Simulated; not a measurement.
BaMg$_{2}$Sb$_{2}$ (P-3m1) under several functionals

Plane-wave DFT with scalar-relativistic PAW potentials. The same structure was relaxed (cell and atoms, symmetry kept) in separate runs at each level. No spin polarisation.

Task: How do the levels LDA, PBE, r2SCAN compare?

Result:
| level | cutoff (eV) | k mesh | V (Å³/atom) | a (Å) | c (Å) | gap (eV) | B0 (GPa) |
| --- | --- | --- | --- | --- | --- | --- | --- |
| LDA | 420 | 6×6×4 | 30.572 | 4.708 | 7.964 | 0.79 | 43 |
| r2SCAN | 500 | 6×6×4 | 32.560 | 4.791 | 8.191 | 1.20 | 40 |
| PBE | 420 | 9×9×4 | 32.855 | 4.812 | 8.192 | 0.93 | – |

The usual order of volumes, LDA < PBE, holds here (30.572, 32.855 Å³/atom). As a rule LDA overbinds; PBE's gradient term for exchange weakens bonds. r2SCAN lies 0.9 % under PBE in volume. B0 goes from 42.6 to 39.6 GPa as the volume grows by 6.5 %; on one curve with B' = 4.2 the volume alone, B ∝ V^(−B'), would give 32.6 GPa, and the rest of the difference is the functional's own stiffness. Each gap belongs to its own cell, so it mixes the functional's effect with that of the volume; gaps are the least found on the k mesh or on a band path.

Spin-orbit coupling is left out, which matters for the bands of heavy elements. The gap is read on a mesh, which can miss the band edges, so it can be too wide.

Run times: 14 of the runs behind this (inputs of 5 atoms) needed 26 s to 1.7 min of wall time each (median 71 s), on 1 to 4 threads of various Arm Neoverse and Intel Xeon processors. The hosts were shared with other jobs. The program was a development build.
